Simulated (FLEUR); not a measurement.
# Ge2Mo (I4/mmm) in FLEUR: a series of runs

One crystal, Ge2Mo, is run at these levels: LDA; tasks: band structure, equation of state.

Program: FLEUR MaX-R8.1 (later development tree). These are calculated values, not measurements. Logs are shortened: lines on timing, memory, paths and dates and some standing lists are left out, and cuts for length are marked.

## Step 1: Starting point

It takes space group I4/mmm (No. 139, tetragonal). The conventional cell has a = 3.320 Å, b = 3.320 Å, c = 8.186 Å, α = 90.00°, β = 90.00°, γ = 90.00°. Mo (site symmetry 4/mmm) is surrounded by 10 Ge at 2.70 to 2.77 Å. Around Ge (site symmetry 4mm) lie 5 Ge at 2.65 to 2.76 Å and 5 Mo at 2.70 to 2.77 Å.

The cell comes from a database or a generator and needn't be the stable form of this composition.

## Step 2: Band structure, LDA

inp.xml reads:

```xml
<?xml version="1.0" encoding="UTF-8" standalone="no"?>
<fleurInput fleurInputVersion="0.39">
   <comment>
      Ge2Mo                                                                                               
   </comment>
   <calculationSetup>
      <cutoffs Kmax="4.22" Gmax="13.1" GmaxXC="13.1" numbands="0"/>
      <scfLoop itmax="60" minDistance="0.00001" maxIterBroyd="15" imix="Anderson" alpha="0.05" precondParam="0.0" spinf="2.0" sdNocoIR="T"/>
      <coreElectrons ctail="T" frcor="F" kcrel="0" coretail_lmax="0"/>
      <xcFunctional name="vwn" relativisticCorrections="F"/>
      <magnetism jspins="1"/>
      <soc l_soc="F" theta="0.0" phi="0.0" spav="F"/>
      <expertModes spex="0" secvar="F"/>
      <geometryOptimization l_f="F" forcealpha="1.0" forcemix="BFGS" epsdisp="0.00001" epsforce="0.00001"/>
      <ldaU l_linMix="F" mixParam="0.05" spinf="1.0"/>
   </calculationSetup>
   <cell>
      <bzIntegration valenceElectrons="58.0" mode="hist" fermiSmearingEnergy="0.00183747">
         <kPointListSelection listName="default-1"/>
         <!-- k-points included here -->
         <xi:include xmlns:xi="http://www.w3.org/2001/XInclude" href="kpts.xml"> </xi:include>
      </bzIntegration>
      <!-- symmetry operations included here -->
      <xi:include xmlns:xi="http://www.w3.org/2001/XInclude" href="sym.xml"> </xi:include>
      <bulkLattice scale="1.0">
[... 36 lines left out ...]
         <lo type="SCLO" l="1" n="3" eDeriv="0"/>
         <lo type="SCLO" l="1" n="3" eDeriv="1"/>
         <lo type="HELO" l="2" n="4" eDeriv="0"/>
         <lo type="HELO" l="2" n="4" eDeriv="1"/>
         <lo type="SCLO" l="3" n="4" eDeriv="2"/>
      </species>
   </atomSpecies>
   <atomGroups>
      <atomGroup species="Molybdenum (Mo)">
         <relPos label="                   1">.0000000000 .0000000000 .0000000000</relPos>
         <force calculate="T" relaxXYZ="TTT"/>
      </atomGroup>
      <atomGroup species="Germanium (Ge)">
         <relPos label="                   2">.3383257100 .3383257100 .0000000000</relPos>
         <relPos label="                   3">-.3383257100 -.3383257100 .0000000000</relPos>
         <force calculate="T" relaxXYZ="TTT"/>
      </atomGroup>
   </atomGroups>
   <output dos="F" band="F" slice="F">
      <checks vchk="F" cdinf="F"/>
      <bandDOS minEnergy="-.5*Htr" maxEnergy="0.5*Htr" sigma="0.015" storeEVData="T"/>
      <vacuumDOS vacdos="F" integ="F" star="F" nstars="0" locx1="0.0" locy1="0.0" locx2="0.0" locy2="0.0" nstm="0" tworkf="0.0"/>
      <unfoldingBand unfoldBand="F" supercellX="1" supercellY="1" supercellZ="1"/>
      <plotting iplot="0" polar="F">
         <plot TwoD="T" vec1="  1.0  0.0  0.0" vec2="  0.0  1.0  0.0" vec3="  0.0  0.0  1.0" zero="  0.0  0.0  0.0" file="plot"/>
      </plotting>
      <chargeDensitySlicing numkpt="0" minEigenval="0.0" maxEigenval="0.0" nnne="0" pallst="F"/>
      <specialOutput eonly="F"/>
      <moessbauerParams electricFieldGradient="T" isomerShift="T" coreHyperfine="T" valenceHyperfine="T"/>
      <magneticCircularDichroism mcd="F" energyLo="-10.0" energyUp="0.0"/>
   </output>
  <!-- We include the file relax.xml here to enable relaxations (see documentation) -->
  <xi:include xmlns:xi="http://www.w3.org/2001/XInclude" href="relax.xml"> <xi:fallback/> </xi:include>
</fleurInput>
```

crystal.txt reads:

```
Ge2Mo
&input cartesian=F /
-1.6600964644  1.6600964644  4.0931896642
1.6600964644  -1.6600964644  4.0931896642
1.6600964644  1.6600964644  -4.0931896642
1.8897261246
1.0 1.0 1.0

3
42 0.0000000000  0.0000000000  0.0000000000
32 0.3383257100  0.3383257100  0.0000000000
32 0.6616742900  0.6616742900  0.0000000000

&kpt div1=11 div2=11 div3=11 gamma=T /
```

inp.xml (bands) reads:

```
<?xml version="1.0" encoding="UTF-8" standalone="no"?>
<fleurInput fleurInputVersion="0.39">
   <comment>
      Ge2Mo                                                                                               
   </comment>
   <calculationSetup>
      <cutoffs Kmax="4.22" Gmax="13.1" GmaxXC="13.1" numbands="0"/>
      <scfLoop itmax="60" minDistance="0.00001" maxIterBroyd="15" imix="Anderson" alpha="0.05" precondParam="0.0" spinf="2.0" sdNocoIR="T"/>
      <coreElectrons ctail="T" frcor="F" kcrel="0" coretail_lmax="0"/>
      <xcFunctional name="vwn" relativisticCorrections="F"/>
      <magnetism jspins="1"/>
      <soc l_soc="F" theta="0.0" phi="0.0" spav="F"/>
      <expertModes spex="0" secvar="F"/>
      <geometryOptimization l_f="F" forcealpha="1.0" forcemix="BFGS" epsdisp="0.00001" epsforce="0.00001"/>
      <ldaU l_linMix="F" mixParam="0.05" spinf="1.0"/>
   </calculationSetup>
   <cell>
      <bzIntegration valenceElectrons="58.0" mode="hist" fermiSmearingEnergy="0.00183747">
         <kPointListSelection listName="path-1"/>
         <!-- k-points included here -->
         <xi:include xmlns:xi="http://www.w3.org/2001/XInclude" href="kpts.xml"> </xi:include>
      </bzIntegration>
      <!-- symmetry operations included here -->
      <xi:include xmlns:xi="http://www.w3.org/2001/XInclude" href="sym.xml"> </xi:include>
      <bulkLattice scale="1.0">
[... 35 lines left out ...]
         <lo type="SCLO" l="0" n="3" eDeriv="0"/>
         <lo type="SCLO" l="1" n="3" eDeriv="0"/>
         <lo type="SCLO" l="1" n="3" eDeriv="1"/>
         <lo type="HELO" l="2" n="4" eDeriv="0"/>
         <lo type="HELO" l="2" n="4" eDeriv="1"/>
         <lo type="SCLO" l="3" n="4" eDeriv="2"/>
      </species>
   </atomSpecies>
   <atomGroups>
      <atomGroup species="Molybdenum (Mo)">
         <relPos label="                   1">.0000000000 .0000000000 .0000000000</relPos>
         <force calculate="T" relaxXYZ="TTT"/>
      </atomGroup>
      <atomGroup species="Germanium (Ge)">
         <relPos label="                   2">.3383257100 .3383257100 .0000000000</relPos>
         <relPos label="                   3">-.3383257100 -.3383257100 .0000000000</relPos>
         <force calculate="T" relaxXYZ="TTT"/>
      </atomGroup>
   </atomGroups>
   <output dos="F" band="T" slice="F">
      <checks vchk="F" cdinf="F"/>
      <bandDOS minEnergy="-.5*Htr" maxEnergy="0.5*Htr" sigma="0.015" storeEVData="T"/>
      <vacuumDOS vacdos="F" integ="F" star="F" nstars="0" locx1="0.0" locy1="0.0" locx2="0.0" locy2="0.0" nstm="0" tworkf="0.0"/>
      <unfoldingBand unfoldBand="F" supercellX="1" supercellY="1" supercellZ="1"/>
      <plotting iplot="0" polar="F">
         <plot TwoD="T" vec1="  1.0  0.0  0.0" vec2="  0.0  1.0  0.0" vec3="  0.0  0.0  1.0" zero="  0.0  0.0  0.0" file="plot"/>
      </plotting>
      <chargeDensitySlicing numkpt="0" minEigenval="0.0" maxEigenval="0.0" nnne="0" pallst="F"/>
      <specialOutput eonly="F"/>
      <moessbauerParams electricFieldGradient="T" isomerShift="T" coreHyperfine="T" valenceHyperfine="T"/>
      <magneticCircularDichroism mcd="F" energyLo="-10.0" energyUp="0.0"/>
   </output>
  <!-- We include the file relax.xml here to enable relaxations (see documentation) -->
  <xi:include xmlns:xi="http://www.w3.org/2001/XInclude" href="relax.xml"> <xi:fallback/> </xi:include>
</fleurInput>
```

Potentials or basis: all-electron, FLAPW.

Run with:

```bash
$ inpgen -f crystal.txt -profile fastHighL
$ # inp.xml edited to the form shown
$ fleur_MPI
$ fleur_MPI   # second run, on inp.xml (bands)
```

Log:

```text
Welcome to FLEUR        (www.flapw.de)
      MaX-Release 8.1          (www.max-centre.eu)

 ========== k-point set info ==========
 Selected k-point list: default-1
 k-point list type: mesh
 11 x 11 x 11
 Number of k points: 126

 ------------Calculation Setup---------------------------
 Number of MPI-tasks      :            1
 Number of PE/node        :            1
 Number of OMP-threads    :            1
 Most efficient MPI parallelization for:
           1           2           3           6           7           9          14          18          21          42          63         126
 Additional eigenvalue parallelization possible
 Number of basis functions:          526
 Approximate size of matrices (H+S) per k-point:         0.004 GB
 --------------------------------------------------------
 Iteration:     1   Distance:      11.71564117 me/bohr^3
 Iteration:     2   Distance:      10.00929527 me/bohr^3
 Iteration:     3   Distance:       5.22433298 me/bohr^3
 Iteration:     4   Distance:       3.74036834 me/bohr^3
 Iteration:     5   Distance:       2.52029366 me/bohr^3
 Iteration:     6   Distance:       0.42823870 me/bohr^3
 Iteration:     7   Distance:       0.42685668 me/bohr^3
 Iteration:     8   Distance:       0.10018469 me/bohr^3
 Iteration:     9   Distance:       0.05619514 me/bohr^3
 Iteration:    10   Distance:       0.02308433 me/bohr^3
 Iteration:    11   Distance:       0.00625712 me/bohr^3
 Iteration:    12   Distance:       0.00470505 me/bohr^3
 Iteration:    13   Distance:       0.00055886 me/bohr^3
 Iteration:    14   Distance:       0.00007542 me/bohr^3
 Iteration:    15   Distance:       0.00007088 me/bohr^3
 Iteration:    16   Distance:       0.00006582 me/bohr^3
 Iteration:    17   Distance:       0.00002695 me/bohr^3
 Iteration:    18   Distance:       0.00001021 me/bohr^3
 Iteration:    19   Distance:       0.00000335 me/bohr^3

 ********************************************************************
 Run finished successfully
 Stop message:
   all done
 ********************************************************************
```

Wall time 8.9 min (1 thread of Intel Xeon at 2.50GHz (Skylake/Cascade Lake), shared host); peak memory 0.09 GiB.

What came out:

```
Free energy                                           : -224163.4768 eV
Band gap along the path                               : none (metal or under the smearing width)
Valence electrons inside the program's atomic spheres : Mo 11.96; Ge 20.49 (radii Mo 2.4, Ge 2.32 bohr)
```

Levels at the corners of the path, in eV from the Fermi level:
| point | band 27 | band 28 | band 29 | band 30 | band 31 | band 32 |
| --- | --- | --- | --- | --- | --- | --- |
| Γ | -2.29 | -2.29 | 0.42 | 2.80 | 3.61 | 3.62 |
| X | -3.92 | -2.63 | -0.99 | 1.85 | 2.06 | 3.13 |
| Y | -3.94 | -2.52 | -1.55 | 1.56 | 1.93 | 1.94 |
| S | -2.21 | -2.06 | -0.05 | 1.35 | 3.38 | 3.72 |
| Γ | -2.29 | -2.29 | 0.42 | 2.80 | 3.61 | 3.62 |
| Z | -0.49 | -0.49 | -0.36 | -0.36 | 0.45 | 2.91 |
| S1 | -2.21 | -2.06 | -0.05 | 1.35 | 3.38 | 3.72 |
| N | -2.25 | -2.12 | -0.11 | 1.81 | 2.76 | 3.52 |
| P | -2.61 | -1.80 | -1.80 | -0.18 | 1.85 | 3.89 |
| Y1 | -3.94 | -2.52 | -1.55 | 1.56 | 1.93 | 1.94 |
| Z | -0.49 | -0.49 | -0.36 | -0.36 | 0.45 | 2.91 |
| X | -3.92 | -2.63 | -0.99 | 1.85 | 2.06 | 3.13 |
| P | -2.61 | -1.80 | -1.80 | -0.18 | 1.85 | 3.89 |

Core levels (eV from the Fermi level):
```
atom                                                                                                                             levels
1 Mo  1s1/2 -19782.1, 2s1/2 -2791.1, 2p1/2 -2569.2, 2p3/2 -2462.8, 3s1/2 -471.6, 3p1/2 -387.1, 3p3/2 -369.6, 3d3/2 -219.6, 3d5/2 -216.3
2 Ge                                                                        1s1/2 -10933.2, 2s1/2 -1364.0, 2p1/2 -1214.1, 2p3/2 -1182.3
3 Ge                                                                        1s1/2 -10933.2, 2s1/2 -1364.0, 2p1/2 -1214.1, 2p3/2 -1182.3
```

## Step 3: Equation of state, LDA, 14.14 Å³/atom (volume scaled by 0.94)

Changes to inp.xml since step 2:

```diff
@@ -6,3 +6,3 @@
    <calculationSetup>
-      <cutoffs Kmax="4.22" Gmax="13.1" GmaxXC="13.1" numbands="0"/>
+      <cutoffs Kmax="4.36" Gmax="13.5" GmaxXC="13.5" numbands="0"/>
       <scfLoop itmax="60" minDistance="0.00001" maxIterBroyd="15" imix="Anderson" alpha="0.05" precondParam="0.0" spinf="2.0" sdNocoIR="T"/>
@@ -24,3 +24,3 @@
       <xi:include xmlns:xi="http://www.w3.org/2001/XInclude" href="sym.xml"> </xi:include>
-      <bulkLattice scale="1.0">
+      <bulkLattice scale="0.9795861087">
          <bravaisMatrix>
@@ -34,3 +34,3 @@
       <species name="Molybdenum (Mo)" element="Mo" atomicNumber="42">
-         <mtSphere radius="2.4" gridPoints="793" logIncrement="0.016"/>
+         <mtSphere radius="2.33" gridPoints="793" logIncrement="0.016"/>
          <atomicCutoffs lmax="10" lnonsphr="10"/>
@@ -51,3 +51,3 @@
       <species name="Germanium (Ge)" element="Ge" atomicNumber="32">
-         <mtSphere radius="2.32" gridPoints="767" logIncrement="0.016"/>
+         <mtSphere radius="2.25" gridPoints="767" logIncrement="0.016"/>
          <atomicCutoffs lmax="9" lnonsphr="9"/>
```

Potentials or basis: all-electron, FLAPW.

Run with:

```bash
$ inpgen -f crystal.txt -profile fastHighL
$ # inp.xml edited to the form shown
$ fleur_MPI
```

Log:

```text
Welcome to FLEUR        (www.flapw.de)
      MaX-Release 8.1          (www.max-centre.eu)

 ========== k-point set info ==========
 Selected k-point list: default-1
 k-point list type: mesh
 11 x 11 x 11
 Number of k points: 126

 ------------Calculation Setup---------------------------
 Number of MPI-tasks      :            1
 Number of PE/node        :            1
 Number of OMP-threads    :            1
 Most efficient MPI parallelization for:
           1           2           3           6           7           9          14          18          21          42          63         126
 Additional eigenvalue parallelization possible
 Number of basis functions:          540
 Approximate size of matrices (H+S) per k-point:         0.004 GB
 --------------------------------------------------------
 Iteration:     1   Distance:      11.53832362 me/bohr^3
 Iteration:     2   Distance:      10.00333318 me/bohr^3
 Iteration:     3   Distance:       5.15780216 me/bohr^3
 Iteration:     4   Distance:       3.50538486 me/bohr^3
 Iteration:     5   Distance:       2.61016664 me/bohr^3
 Iteration:     6   Distance:       0.43415334 me/bohr^3
 Iteration:     7   Distance:       0.40877236 me/bohr^3
 Iteration:     8   Distance:       0.09915027 me/bohr^3
 Iteration:     9   Distance:       0.04652615 me/bohr^3
 Iteration:    10   Distance:       0.02917583 me/bohr^3
 Iteration:    11   Distance:       0.00770625 me/bohr^3
 Iteration:    12   Distance:       0.00453508 me/bohr^3
 Iteration:    13   Distance:       0.00060920 me/bohr^3
 Iteration:    14   Distance:       0.00007999 me/bohr^3
 Iteration:    15   Distance:       0.00006490 me/bohr^3
 Iteration:    16   Distance:       0.00006055 me/bohr^3
 Iteration:    17   Distance:       0.00001608 me/bohr^3
 Iteration:    18   Distance:       0.00000678 me/bohr^3

 ********************************************************************
 Run finished successfully
 Stop message:
   all done
 ********************************************************************
```

out.xml (last iteration):

```text
<iteration numberForCurrentRun="   18" overallNumber="   18">
         <energyParameters units="Htr">
            <atomicEP atomType="1" spin="1" branch="5s" branchLowest="-1.67" branchHighest="2.81" value="0.2709711106"/>
            <atomicEP atomType="1" spin="1" branch="5p" branchLowest="-0.66" branchHighest="3.54" value="0.3842951285"/>
            <atomicEP atomType="1" spin="1" branch="4d" branchLowest="-7.49" branchHighest="0.93" value="0.4026453767"/>
            <atomicEP atomType="1" spin="1" branch="4f" branchLowest="-9.99" branchHighest="2.57" value="0.6504490106"/>
[... 132 lines left out ...]
            </atomTypeDependentContributions>
            <tkbTimesEntropy value="0.0001921018"/>
            <freeEnergy value="-8237.8560515569"/>
            <extrapolationTo0K value="-8237.8559555060"/>
         </totalEnergy>
         <densityConvergence units="me/bohr^3">
            <chargeDensity spin="1" distance="0.0000067792"/>
         </densityConvergence>
      </iteration>
```

It took 8.6 min on 1 thread of Intel Xeon at 2.50GHz (Skylake/Cascade Lake), shared host; peak memory 0.09 GiB.

Results:

* Free energy: -224163.4829 eV
* Band gap on the k mesh: none (metal or under the smearing width)
* Valence electrons inside the program's atomic spheres: Mo 11.83; Ge 20.37 (radii Mo 2.33, Ge 2.25 bohr)

## Step 4: Equation of state, LDA, 14.44 Å³/atom (volume scaled by 0.96)

Changes to inp.xml since step 3:

```diff
@@ -24,3 +24,3 @@
       <xi:include xmlns:xi="http://www.w3.org/2001/XInclude" href="sym.xml"> </xi:include>
-      <bulkLattice scale="0.9795861087">
+      <bulkLattice scale="0.9864848297">
          <bravaisMatrix>
```

Run with:

```bash
$ inpgen -f crystal.txt -profile fastHighL
$ # inp.xml edited to the form shown
$ fleur_MPI
```

Wall time 9.1 min (1 thread of Intel Xeon at 2.50GHz (Skylake/Cascade Lake), shared host); peak memory 0.1 GiB.

It converged, with:

```
Free energy                                           : -224163.5031 eV
Band gap on the k mesh                                : none (metal or under the smearing width)
Valence electrons inside the program's atomic spheres : Mo 11.79; Ge 20.34 (radii Mo 2.33, Ge 2.25 bohr)
```

## Step 5: Equation of state, LDA, 15.04 Å³/atom

Changes to inp.xml since step 4:

```diff
@@ -24,3 +24,3 @@
       <xi:include xmlns:xi="http://www.w3.org/2001/XInclude" href="sym.xml"> </xi:include>
-      <bulkLattice scale="0.9864848297">
+      <bulkLattice scale="1.0000000000">
          <bravaisMatrix>
```

Run with:

```bash
$ inpgen -f crystal.txt -profile fastHighL
$ # inp.xml edited to the form shown
$ fleur_MPI
```

Wall time 9.8 min (1 thread of Intel Xeon at 2.50GHz (Skylake/Cascade Lake), shared host); peak memory 0.1 GiB.

Results (log left out):

```yaml
Free_energy: -224163.4763 eV
Band_gap_on_the_k_mesh: none (metal or under the smearing width)
Valence_electrons_inside_the_program's_atomic_spheres: Mo 11.73; Ge 20.29 (radii Mo 2.33, Ge 2.25 bohr)
```

## Step 6: Equation of state, LDA, 15.64 Å³/atom (volume scaled by 1.04)

Changes to inp.xml since step 5:

```diff
@@ -24,3 +24,3 @@
       <xi:include xmlns:xi="http://www.w3.org/2001/XInclude" href="sym.xml"> </xi:include>
-      <bulkLattice scale="1.0000000000">
+      <bulkLattice scale="1.0131594038">
          <bravaisMatrix>
```

Potentials or basis: all-electron, FLAPW.

Run with:

```bash
$ inpgen -f crystal.txt -profile fastHighL
$ # inp.xml edited to the form shown
$ fleur_MPI
```

Run time: 10 min. Hardware: 1 thread of Intel Xeon at 2.50GHz (Skylake/Cascade Lake), shared host; peak memory 0.1 GiB.

The run converged. Its results:

- Free energy: -224163.3757 eV
- Band gap on the k mesh: none (metal or under the smearing width)
- Valence electrons inside the program's atomic spheres: Mo 11.67; Ge 20.24 (radii Mo 2.33, Ge 2.25 bohr)

## Step 7: Equation of state, LDA, 15.94 Å³/atom (volume scaled by 1.06)

Changes to inp.xml since step 6:

```diff
@@ -24,3 +24,3 @@
       <xi:include xmlns:xi="http://www.w3.org/2001/XInclude" href="sym.xml"> </xi:include>
-      <bulkLattice scale="1.0131594038">
+      <bulkLattice scale="1.0196128224">
          <bravaisMatrix>
```

Run with:

```bash
$ inpgen -f crystal.txt -profile fastHighL
$ # inp.xml edited to the form shown
$ fleur_MPI
```

It took 11 min on 1 thread of Intel Xeon at 2.50GHz (Skylake/Cascade Lake), shared host; peak memory 0.1 GiB.

Results (log left out):

```
Free energy                                           : -224163.3027 eV
Band gap on the k mesh                                : none (metal or under the smearing width)
Valence electrons inside the program's atomic spheres : Mo 11.65; Ge 20.22 (radii Mo 2.33, Ge 2.25 bohr)
```

## Step 8: Equation of state, LDA

This step only gathers the single runs of the series.

Results:

| Item | Value |
| --- | --- |
| Equilibrium volume | 14.55 Å³/atom |
| Bulk modulus at fixed shape and positions | 192 GPa |
| Pressure derivative of the bulk modulus | 4.7 (rough: it moves with the points fitted) |

Energy against volume, from the lowest point:
```
volume (Å³/atom)  energy (meV/atom)
          14.138               6.76
          14.439               0.00
          15.041               8.93
          15.642              42.47
          15.943              66.80
```

Caveat: the cell was scaled at fixed shape and fractional positions, which overstates the stiffness of a crystal with free parameters, most of all of layers and chains.
